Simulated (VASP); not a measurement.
The system is YbBi2IO4.

```
CELL_PARAMETERS angstrom
3.87500 0.00000 0.00000
0.00000 3.87500 0.00000
0.00000 0.00000 9.54800
ATOMIC_POSITIONS crystal
Bi 0.50000 0.50000 0.25710
Bi 0.50000 0.50000 0.74290
Yb 0.00000 0.00000 0.00000
I 0.00000 0.00000 0.50000
O 0.00000 0.50000 0.13800
O 0.50000 0.00000 0.13800
O 0.00000 0.50000 0.86200
O 0.50000 0.00000 0.86200
```

```yaml
Program: VASP 6.6.1
Task: single point
Functional: PBE
Potentials_or_basis: VASP PAW PBE potentials, release 64 (Bi_d, Yb, I, O)
Cutoff: 520 eV
k_mesh: 7 × 7 × 3
Occupations: fermi-dirac, width 0.05 eV
Spin: collinear spin, ferromagnetic start
Starting_moments: "[0.0, 0.0, 1.0, 0.0, 0.0, 0.0, 0.0, 0.0] μB"
```

On this cell: pressure 4.3 GPa; largest force 0.465 eV/Å; net moment 1.00 μB per cell; site moments Bi +0.00; Yb +0.78; I +0.01; O +0.04 μB; band gap on the k mesh none (metal or under the smearing width).

The same run follows on a disturbed copy (atoms moved at random, drawn with an rms of 0.05 Å):

```
Bi Yb I O
1.0
     3.87500    0.00000    0.00000
     0.00000    3.87500    0.00000
     0.00000    0.00000    9.54800
Bi Yb I O
2 1 1 4
Direct
  0.50852 0.51095 0.26234
  0.49877 0.49989 0.74400
  0.99498 0.00019 0.00139
  0.98538 0.99513 0.50008
  0.98530 0.48837 0.13907
  0.49178 0.99590 0.14485
  0.00389 0.51233 0.85774
  0.49898 0.98645 0.86096
```

Question: What changes?

Answer: The energy (extrapolated to zero smearing) moves by +5.6 meV/atom; pressure 4.2 GPa; largest force 0.648 eV/Å; net moment 1.00 μB per cell; site moments Bi +0.00; Yb +0.77; I +0.01; O +0.04 μB; band gap on the k mesh none (metal or under the smearing width).

Forces on the atoms (eV/Å):
```
Bi  -0.382 -0.350 -0.209
Bi   0.082 -0.200 -0.348
Yb   0.055 -0.074  0.089
I    0.077  0.002  0.018
O    0.371  0.348  0.378
O   -0.016  0.162  0.059
O   -0.208 -0.534  0.038
O    0.021  0.647 -0.025
```

Stress tensor (GPa, compression positive):
```
 4.45  0.01 -0.64
 0.01  4.74  0.32
-0.64  0.32  3.44
```

Caveats: spin-orbit coupling is left out, which moves the levels of the heavy elements; without U or exact exchange the f levels are misplaced, which can close gaps and shift moments and volumes.

Of two timed runs behind this (PBE single point; inputs of 8 atoms), the shorter needed 14 min of wall time and the longer 53 min, on one MPI rank of AMD EPYC 9R45 (Zen 5). Launch command: `mpirun -np 1 vasp_std > vasp.out`. The hosts were shared with other jobs, which can slow a run.
